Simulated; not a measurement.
Wanted: the native input for a run.

```
Task                  : relaxation of cell and atoms
Functional            : r2SCAN
Potentials or basis   : built-in PAW
Cutoff                : 500 eV (not typed: the program's choice for these potentials)
k mesh                : 8 × 8 × 5
Occupations           : fermi-dirac, width 0.05 eV
Spin                  : no spin polarisation
Target pressure       : 20 GPa
Target pressure (GPa) : 20
```

SnSe2:

```
CELL_PARAMETERS angstrom
3.81100 0.00000 0.00000
-1.90550 3.30042 0.00000
0.00000 0.00000 6.13600
ATOMIC_POSITIONS crystal
Sn 0.00000 0.00000 0.00000
Se 0.66667 0.33333 0.75100
Se 0.33333 0.66667 0.24900
```

One way to write it, as run:

input.yaml

```yaml
crystal:
  lattice:
    - [3.811, 0.0, 0.0]
    - [-1.9055, 3.3004228138, 0.0]
    - [0.0, 0.0, 6.136]
  atoms:
    - { symbol: Sn, position: [0.0, 0.0, 0.0] }
    - { symbol: Se, position: [0.6666666667, 0.3333333333, 0.751] }
    - { symbol: Se, position: [0.3333333333, 0.6666666667, 0.249] }
hamiltonian:
  xc: r2scan
  pseudopotentials: { kind: paw }
kpoints:
  mp_grid: { grid: [8, 8, 5] }
scf:
  occupations: { method: fermi_dirac, width: 0.05 }
output:
  forces: true
  stress: true
  eigenvalues: true
relax:
  f_tol: 0.01
  max_steps: 40
  cell: { stress_tol: 0.05, p_target: 20.0 }
```

Potentials or basis: built-in PAW.

Command:

```console
$ dft run input.yaml --threads 2 --pin off --max-ram 5632MiB --backend cpu --events-out ev --progress --plain --runs-dir out
```

Results of the run:

```json
{"Relaxed volume": "20.29 Å³/atom", "Relaxed cell": "a = 3.635 Å, b = 3.635 Å, c = 5.319 Å, α = 90.00°, β = 90.00°, γ = 120.00°", "Space group after relaxing (to 0.05 Å)": "P-3m1 (No. 164)", "Energy change on relaxing (the enthalpy is what falls)": "+287.2 meV/atom", "Ionic steps": "7", "Pressure after relaxing": "20.0 GPa", "Largest force after relaxing": "0.005 eV/Å", "Band gap on the k mesh": "none (metal or under the smearing width)"}
```

Caveat: the volume moved by over 15 %; the plane-wave basis is chosen anew once the cell has moved, so the energies of steps on either side of that aren't comparable; the PAW data sets come from PBE, with cores solved anew for the run's functional, which leaves a small shift of forces and pressure.

It took 46 s on 2 threads of Arm Neoverse V1 (shared host), peak memory 0.59 GiB.
